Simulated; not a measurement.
A plane-wave DFT run (scalar-relativistic PAW potentials unless the input names others): input and command.

```yaml
crystal:
  lattice:
    - [-1.6217719597, 1.6217719597, 1.6217719597]
    - [1.6217719597, -1.6217719597, 1.6217719597]
    - [1.6217719597, 1.6217719597, -1.6217719597]
  atoms:
    - { symbol: Ti, position: [0.0, 0.0, 0.0] }
basis:
  ecutwfc: 420
kpoints:
  mp_grid: { grid: [20, 20, 20] }
hamiltonian:
  xc: pbe
scf:
  occupations: { method: fermi_dirac, width: 0.15 }
  mixing: { algorithm: broyden, beta: 1.0, ndim: 1, preconditioner: none }
  max_iter: 75
output:
  forces: true
  eigenvalues: true
  stress: true
```

```bash
dft run input.yaml --threads 1 --pin off --max-ram 3072MiB --backend cpu --events-out ev --progress --plain --runs-dir out
```

Abridged log:
```
Pseudopotentials: kind: paw
Pseudopotential: Ti, paw, valence charge 12, recommended cutoff 420 eV (normal)
Functional definition: PBE
Crystal: 1 atom, lattice volume = 17.062 Å³
Basis set: ecut = 420 eV, 321 PW (Γ), exchange–correlation on 40×40×40 points (8 copies of the dense FFT grid, shifted against one another)
Bands: 10, of which v1, the nominal top of the filled ones, is band 6 counted from 1 (5 counted from 0)
Symmetry: 48 space group operations
Space group: Im-3m (ITA 229), of the structure as read, at distance tolerance 2.6e-5 Å
k-points: 256 of 8000
Initial density: superposition of atomic densities (neutral atoms: chi_scale 0, normalization atom), corrected by the library's trained network
Initial wavefunctions: pseudopotential atomic-orbital guess
Functional: x = pbe(κ = 0.804, μ = 0.21951497), c = pbe(β = 0.06672455)
SCF iter   1: F=—  HF=-2499.639190 eV  |F-HF|=—  |Δ(HF+E_count)|=         —  Δρ=2.34e-3  dr2=8.52e-4  ethr=1.77e-3  ⟨swp⟩=4.3  Hψ=13345  notcnv=0
SCF iter   2: F=—  HF=-2499.639555 eV  |F-HF|=—  |Δ(HF+E_count)|=   3.65e-4  Δρ=3.31e-3  dr2=1.83e-3  ethr=7.10e-6  ⟨swp⟩=2.1  Hψ=6067  notcnv=0  κ⁻¹=1.0e0(r=1)
SCF iter   3: F=—  HF=-2499.638940 eV  |F-HF|=—  |Δ(HF+E_count)|=   6.15e-4  Δρ=2.80e-4  dr2=8.02e-6  ethr=7.10e-6  ⟨swp⟩=2.2  Hψ=4294  notcnv=0  κ⁻¹=1.0e0(r=1)
SCF iter   4: F=—  HF=-2499.638935 eV  |F-HF|=—  |Δ(HF+E_count)|=   4.39e-6  Δρ=5.30e-5  dr2=3.37e-7  ethr=6.68e-8  ⟨swp⟩=2.0  Hψ=4196  notcnv=0  κ⁻¹=1.0e0(r=1)
SCF iter   5: F=-2499.638935 eV  HF=-2499.638935 eV  |F-HF|=3.78e-10  |Δ(HF+E_count)|=   1.47e-7  Δρ=1.82e-6  dr2=5.09e-10  ethr=8.33e-10  ⟨swp⟩=4.9  Hψ=11471  notcnv=0
SCF 1 converged in 5 iterations: F = -2499.638935 eV  dr2 = 5.09e-10
SCF converged after 5 iterations
Stability not checked: this state was not tested for a lower state beside it, because the mixer in use, unlike msr1, does not test its closes by its own steps (another_mixer; see scf.mixing.algorithm and scf.lower_state_search)
Free energy (F): -2499.638935 eV
Harris-Foulkes:  -2499.638935 eV  (|F-HF|=3.78e-10)
Internal energy: -2499.474566 eV  (E = F + TS)
E sigma→0 (E₀):  -2499.556751 eV
Entropy (-TS):   -0.164369 eV (-164.369 meV/atom)
Fermi energy:    13.410741 eV
--- Forces (eV/Å), atoms counted from 1 ---
  atom   1  Ti     0.00000000     0.00000000     0.00000000
--- Stress (GPa, compression-positive) ---
        2.157882       0.000000       0.000000
        0.000000       2.157882       0.000000
        0.000000       0.000000       2.157882
  P = ⅓ Tr σ = 2.1579 GPa (21.579 kbar)
```

One setting here is unusual or wrong in general: mixing far too strong (scf.mixing: not typed → {"algorithm": "broyden", "beta": 1.0, "ndim": 1, "preconditioner": "none"}). For this cell it did little harm to the result: the run converged in 5 SCF iterations (reference: 6) with an energy at zero smearing within 0.01 meV/atom of the reference's, pressure 2.16 GPa, largest force 0.000 eV/Å, no gap on the mesh. A reference run from the same start on usual settings converged with pressure 2.16 GPa, largest force 0.000 eV/Å, no gap on the mesh.

The run took 2.5 s on 1 thread of Intel(R) Xeon(R) Platinum 8259CL CPU @ 2.50GHz (Skylake/Cascade Lake), with other jobs on the host, peak memory 0.38 GiB.